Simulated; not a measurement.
**LiBr: how the settings move a single-point run**

How sensitive is a single-point run of LiBr to its settings? A reference run comes first, then one run with altered input.

Computed with an electronic-structure code (reference: DFT, PBE, PAW with the program's default frozen-core files, scalar-relativistic, unless a step's input says otherwise).

2 further runs of the same task are left out: 2 that didn't finish.

### Step 1. The starting structure

The structure is cubic, space group Fm-3m (No. 225). The conventional cell has a = 5.107 Å, b = 5.107 Å, c = 5.107 Å, α = 90.00°, β = 90.00°, γ = 90.00°. Around Li (site symmetry m-3m) lie 6 Br at 2.55 Å. Br (site symmetry m-3m) is surrounded by 6 Li at 2.55 Å.

Coordinates:

```
CELL_PARAMETERS angstrom
0.00000 2.55348 2.55348
2.55348 0.00000 2.55348
2.55348 2.55348 0.00000
ATOMIC_POSITIONS crystal
Li 0.00000 0.00000 0.00000
Br 0.50000 0.50000 0.50000
```

### Step 2. Reference

The input, input.yaml:

```yaml
crystal:
  lattice:
    - [0.0, 2.553477265, 2.553477265]
    - [2.553477265, 0.0, 2.553477265]
    - [2.553477265, 2.553477265, 0.0]
  atoms:
    - { symbol: Li, position: [0.0, 0.0, 0.0] }
    - { symbol: Br, position: [0.5, 0.5, 0.5] }
kpoints:
  mp_grid: { grid: [9, 9, 9] }
  band_path:
    path:
      - [0.0, 0.0, 0.0]
      - [0.5, 0.0, 0.5]
      - [0.625, 0.25, 0.625]
      - [0.375, 0.375, 0.75]
      - [0.0, 0.0, 0.0]
      - [0.5, 0.5, 0.5]
      - [0.5, 0.25, 0.75]
      - [0.5, 0.0, 0.5]
    npoints: 6
scf:
  occupations: { method: fermi_dirac, width: 0.03 }
hamiltonian:
  xc: pbe
  pseudopotentials: { kind: paw }
output:
  forces: true
  stress: true
  eigenvalues: true
  efg: { contact_densities: true }
  populations: true
```

The run is started by

```console
> dft run input.yaml --threads 1 --pin off --max-ram 2048MiB --backend cpu --events-out ev --progress --plain --runs-dir out
```

From the output:

```text
[...]
Basis set: ecut = 420 eV, 645 PW (Γ), exchange–correlation on 50×50×50 points (8 copies of the dense FFT grid, shifted against one another)
[...]
k-points: 35 of 729
[...]
SCF iter   1: F=—  HF=-2990.748844 eV  |F-HF|=—  |Δ(HF+E_count)|=         —  Δρ=3.21e-4  dr2=1.42e-5  ethr=1.77e-3  ⟨swp⟩=6.7  Hψ=2367  notcnv=0
preconditioner: auto → none  [insulator: Δε(μ)=5.756 eV  Ē_g=14.062 eV  σ=0.030 eV  W_gap=1.00  n_scr=8 (ndim 8)  ℏωp=18.2 eV  f_vac=0.000  D(μ)=0.00/eV (n_scr^D=0)  ε∞_Penn≈2.7]
SCF iter   2: F=—  HF=-2990.748931 eV  |F-HF|=—  |Δ(HF+E_count)|=   8.62e-5  Δρ=4.41e-4  dr2=9.50e-5  ethr=1.42e-7  ⟨swp⟩=3.6  Hψ=960  notcnv=0
[...]
SCF iter   6: F=—  HF=-2990.748925 eV  |F-HF|=—  |Δ(HF+E_count)|=   9.08e-7  Δρ=2.98e-5  dr2=4.57e-7  ethr=2.80e-8  ⟨swp⟩=2.0  Hψ=436  notcnv=0
SCF iter   7: F=-2990.748925 eV  HF=-2990.748925 eV  |F-HF|=5.52e-8  |Δ(HF+E_count)|=   1.50e-7  Δρ=1.22e-5  dr2=7.70e-8  ethr=1.00e-9  ⟨swp⟩=3.5  Hψ=1261  notcnv=0
[...]
SCF converged after 7 iterations
Free energy (F): -2990.748925 eV
[...]
E sigma→0 (E₀):  -2990.748925 eV
Fermi energy:    7.165410 eV
[...]
  P = ⅓ Tr σ = 9.6863 GPa (96.863 kbar)
[...]
```

It took 1.9 s on 1 thread of Arm Neoverse V2, shared host; peak memory 0.3 GiB.

### Step 3. Changing settings: mp_grid.shift [0.5, 0.5, 0.5]

input.yaml: that of step 2 with these lines changed.

```diff
@@ -9,3 +9,3 @@
 kpoints:
-  mp_grid: { grid: [9, 9, 9] }
+  mp_grid: { grid: [9, 9, 9], shift: [0.5, 0.5, 0.5] }
   band_path:
```

The run is started by

```console
> dft run input.yaml --threads 1 --pin off --max-ram 2048MiB --backend cpu --events-out ev --progress --plain --runs-dir out
```

Standard output, cut to the lines that bear on the results:

```text
Warning: crystal.symmetry: narrowed to the stabiliser of the k-point mesh — unitary ops 48 → 12; excluded 36 operations that carry a point of the 9×9×9 mesh (shift [0.5, 0.5, 0.5]) off the mesh (the run samples exactly the mesh kpoints.mp_grid names, as under crystal.symmetry.detect: [...]
Pseudopotentials: kind: paw
Pseudopotential: Li, paw, valence charge 3, recommended cutoff 420 eV (normal)
Pseudopotential: Br, paw, valence charge 7, recommended cutoff 420 eV (normal)
Functional definition: PBE
[...]
Crystal: 2 atoms, lattice volume = 33.299 Å³
Basis set: ecut = 420 eV, 645 PW (Γ), exchange–correlation on 50×50×50 points (8 copies of the dense FFT grid, shifted against one another)
Bands: 9, of which v1, the nominal top of the filled ones, is band 5 counted from 1 (4 counted from 0)
Symmetry: 12 space group operations
k-points: 85 of 729
[...]
SCF iter   1: F=—  HF=-2990.748876 eV  |F-HF|=—  |Δ(HF+E_count)|=         —  Δρ=3.20e-4  dr2=1.43e-5  ethr=1.77e-3  ⟨swp⟩=6.7  Hψ=5799  notcnv=0
[...]
SCF iter   7: F=-2990.748940 eV  HF=-2990.748940 eV  |F-HF|=5.68e-8  |Δ(HF+E_count)|=   1.55e-7  Δρ=1.24e-5  dr2=7.96e-8  ethr=1.00e-9  ⟨swp⟩=3.6  Hψ=3066  notcnv=0
[...]
NSCF: frozen V_eff on 43 k-points
SCF converged after 7 iterations
Free energy (F): -2990.748940 eV
[...]
E sigma→0 (E₀):  -2990.748940 eV
Fermi energy:    7.162557 eV
[...]
--- Forces (eV/Å), atoms counted from 1 ---
  atom   1  Li    -0.00000000    -0.00000000     0.00000000
  atom   2  Br     0.00000000    -0.00000000    -0.00000000
[...]
--- Stress (GPa, compression-positive) ---
        9.685783      -0.000242      -0.000242
       -0.000242       9.685783      -0.000242
       -0.000242      -0.000242       9.685783
  P = ⅓ Tr σ = 9.6858 GPa (96.858 kbar)
--- PAW observables at the nuclei: V_zz in 10²¹ V/m², potentials from the cell's mean, atoms counted from 1 ---
  atom   1  Li V_zz =    +0.000011   η = 0.0000   by run symmetry: allowed
            electrostatic potential = -168.739209 V   contact ρ = 94.408138 e/Å³
  atom   2  Br V_zz =    +0.001255   η = 0.0000   by run symmetry: allowed
            electrostatic potential = -4907.767120 V   contact ρ = 293235.075922 e/Å³
--- Band table (eV; the first three rows and the last of 85) ---
  k-point 0: bands = ["-39.9153", "-10.0662", "4.0907", "4.2546", "4.2546", "10.5260", "14.6751", "14.9364", "14.9364"]
[...]
--- Löwdin populations: 2 sites ---
  site symbol       q [e]
     0     Li      2.3864
     1     Br      7.5363
  spilling = 0.007728 (of n_electrons = 10.000000)
```

Wall time 2.6 s (1 thread of Arm Neoverse V2, shared host); peak memory 0.32 GiB.

Changing the k-point mesh moves the energy by 0.0 meV/atom, and the gap on the mesh goes from 5.76 to 5.72 eV. The energy is not variational in the mesh, so the sign tells nothing. A gap read on a mesh depends on which points the mesh holds, and a coarse mesh shifts the density too.

### Step 4. Side by side

```
                             run     ending  energy change  pressure (GPa)  gap (eV)  force (eV/Å)  cycles   time
                       reference  converged              0             9.7      5.76          0.00       7  1.9 s
1: mp_grid.shift [0.5, 0.5, 0.5]  converged   0.0 meV/atom             9.7      5.72          0.00       7  2.6 s
```

Residual by cycle in the longest SCF loop of each run; runs are numbered as in the table. The quantity is the density residual dr2, in eV.

```
cycle  reference   run 1
    1     1.4e-5  1.4e-5
    2     9.5e-5  9.8e-5
    3     2.5e-5  2.8e-5
    4     9.3e-6  9.8e-6
    5     2.8e-6  2.9e-6
    6     4.6e-7  4.7e-7
    7     7.7e-8  8.0e-8
```

Changing the k-point mesh moves the energy by 0.0 meV/atom, and the gap on the mesh goes from 5.76 to 5.72 eV. Sampling errors of the energy have no fixed sign. A gap read on a mesh depends on which points the mesh holds, and a coarse mesh shifts the density too.

The gaps are Kohn-Sham values of a semilocal functional, not quasiparticle or optical gaps. Such gaps usually fall short of the measured ones.
